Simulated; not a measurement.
## BPO$_{4}$: do energies and stresses tell the same story?

Level of theory: DFT r2SCAN, scalar-relativistic, plane waves, PAW.

Cutoff 500 eV; k points 8×8×8 on the computed 6-atom cell (Γ-centred); Gaussian smearing, width 0.02 eV; no spin polarisation.

Relaxed cell: I-4, a = 4.352 Å, b = 4.352 Å, c = 6.660 Å, α = 90.00°, β = 90.00°, γ = 90.00°, 6 atoms in the primitive cell. Whether it is the stable form of this composition wasn't checked.

Energies at zero smearing and pressures from the stress tensor, at volumes with shape and atoms relaxed:
| V (Å³/atom) | E − E(first) (meV/atom) | P (GPa) |
| --- | --- | --- |
| 9.251 | 0.00 | 9.40 |
| 9.566 | -15.62 | 6.52 |
| 9.882 | -25.98 | 4.04 |
| 10.197 | -31.77 | 1.88 |
| 10.512 | -33.57 | 0.01 |
| 10.828 | -31.84 | -1.70 |
| 11.143 | -26.99 | -3.20 |
| 11.564 | -16.22 | -4.96 |

**Question.** Check P = −dE/dV between neighbouring volumes, and get the bulk modulus from the pressures alone.

**Answer.** With 1 eV/Å³ = 160.2 GPa:
```csv
middle V (Å³/atom),−ΔE/ΔV (GPa),mean P (GPa)
9.409,7.937,7.960
9.724,5.263,5.281
10.039,2.942,2.962
10.355,0.912,0.943
10.670,-0.878,-0.849
10.985,-2.465,-2.451
11.353,-4.103,-4.081
```

The two differ by 0.03 GPa at most. The mean of two end pressures misses the average over a step by about ΔV² P″/12, up to 0.04 GPa here; with that taken off 0.01 GPa remains. Around V = 10.512 Å³/atom, the two neighbours give B = −V ΔP/ΔV = 10.512 × 3.59 / 0.631 = 59.8 GPa, against B0 = 60.0 GPa from the Birch–Murnaghan fit of the energies.

Wall times with 6 atoms in the input, where recorded: r2SCAN cell relaxation, 68 s; r2SCAN single point, 99 s; r2SCAN fixed-volume relaxation (7 runs), 95 s to 1.9 min each. They ran on 2 threads of Arm Neoverse V2. Launch command: `dft run input.yaml --threads 2 --pin off --max-ram 5120MiB --backend cpu --events-out ev --progress --plain --runs-dir out`. Each time covers all that its run computed. The hosts were shared, and the program was a development build.
